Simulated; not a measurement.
A 12-atom cell of CaF2 (Pnma) from a materials database, relaxed with r2SCAN. Space group Pnma (No. 62), orthorhombic; conventional cell a = 5.927 Å, b = 3.563 Å, c = 6.972 Å, 12.27 Å³ an atom. Ca has 9 F at 2.29–2.73 Å; F has 5 Ca at 2.36–2.73 Å; F has 4 Ca at 2.29–2.34 Å.

3 runs of the program on this cell differ in the functional (and in the settings that go with it). Levels are in eV from each run's valence top; v1 is the last filled band, c1 the first empty one.

Run A, mean stress +3.9 GPa (compression positive):
```tsv
point	v4	v3	v2	v1	c1	c2
Γ	-0.27	-0.08	-0.08	0.00	7.84	8.03
X	-0.33	-0.33	-0.12	-0.12	8.57	8.57
S	-0.27	-0.27	-0.27	-0.27	9.16	9.16
```

Run B, mean stress 0.0 GPa (compression positive):
```tsv
point	v4	v3	v2	v1	c1	c2
Γ	-0.28	-0.08	-0.08	0.00	8.73	8.81
X	-0.33	-0.33	-0.12	-0.12	9.37	9.37
S	-0.26	-0.26	-0.26	-0.26	10.01	10.01
```

Run C, mean stress +1.6 GPa (compression positive):
```tsv
point	v4	v3	v2	v1	c1	c2
Γ	-0.29	-0.08	-0.08	0.00	10.02	10.47
X	-0.34	-0.34	-0.12	-0.12	11.05	11.05
S	-0.27	-0.27	-0.27	-0.27	11.74	11.74
```

Q: Match the runs to PBE, r2SCAN, HSE06.

A: A is PBE, B is r2SCAN, C is HSE06. In order of the gap: PBE 7.84, r2SCAN 8.73, HSE06 10.02 eV. The stress vanishes for r2SCAN, which relaxed the cell.

Calculated for a static, non-magnetic cell.

The program warns that its thresholds are loose for a hybrid's stress.

The meshes of the hybrids are coarse, so their gaps aren't converged to the digits shown.

Wall time of the runs with 12 atoms in the input: r2SCAN single point, 5.2 s; PBE band structure, 5.8 s; PBE relaxation, 23 s; r2SCAN relaxation, 30 s; HSE06 single point, 31 s. They ran on one NVIDIA H100 GPU, with 2 threads of AMD EPYC 7R13 (Zen 3). The times give a sense of scale, and aren't a controlled comparison. The hosts were shared with other jobs. The program was a development build.
